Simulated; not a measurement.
How much do the gradients of Sn2S3 depend on the method?

Cell: a structure deposited in the COD whose atoms were relaxed with PBE, the cell held.

Space group Pnma (No. 62); a = 8.8640, b = 3.7470, c = 14.0200 Å.

| site | Wyckoff | site symmetry | x | y | z |
| --- | --- | --- | --- | --- | --- |
| Sn1 | 4c | .m. | 0.1663 | 0.2500 | 0.9478 |
| Sn5 | 4c | .m. | 0.4902 | 0.7500 | 0.8303 |
| S9 | 4c | .m. | 0.2891 | 0.2500 | 0.7857 |
| S13 | 4c | .m. | 0.9806 | 0.7500 | 0.8919 |
| S17 | 4c | .m. | 0.3426 | 0.7500 | 0.0059 |

One atom of each set is listed.

First run. All values are calculated (DFT, PBE, plane waves and PAW, scalar-relativistic, 420 eV cutoff, Γ-centred 4×9×3 k-points, Fermi–Dirac smearing 0.02 eV), not measured.

```json
{"site": "Sn1", "V_zz (10²¹ V/m²)": "-2.77", "η": "0.73"}
{"site": "Sn5", "V_zz (10²¹ V/m²)": "-12.22", "η": "0.73"}
{"site": "S9", "V_zz (10²¹ V/m²)": "5.27", "η": "0.05"}
{"site": "S13", "V_zz (10²¹ V/m²)": "-3.75", "η": "0.31"}
{"site": "S17", "V_zz (10²¹ V/m²)": "-5.61", "η": "0.90"}
```

Second run. The same atoms and settings, except that the functional is LDA.

(1) Given the first result, estimate the second.

Answers

(1) 

| site | V_zz | η | change of V_zz |
| --- | --- | --- | --- |
| Sn1 | -2.71 | 0.74 | +0.06 |
| Sn5 | -11.63 | 0.75 | +0.59 |
| S9 | 5.35 | 0.06 | +0.08 |
| S13 | -3.81 | 0.30 | -0.06 |
| S17 | -5.56 | 0.91 | +0.05 |

The largest change of V_zz is on Sn5, from -12.22 to -11.63. In per cent, |V_zz| changes by -5 to -2 on Sn, -1 to +2 on S (all sites that start above 0.5).

Without spin–orbit coupling (the program notes it for Sn) the gradients can shift by some per cent, and by up to a factor of two, as the program warns.
For the second run: With a gap of 0.5 eV on this mesh, the gradients can still move by some per cent as the k-mesh gets denser.

Time and hardware: of two timed runs behind this (inputs of 20 atoms), the shorter took 46 s of wall time and the longer 2.9 min, on 4 threads of Arm Neoverse V1. Launch command: `dft run input.yaml --threads 4 --pin off --max-ram 8192MiB --backend cpu --events-out ev --progress --plain --runs-dir out`. The hosts were shared, so the times are rough. The program was a development build.
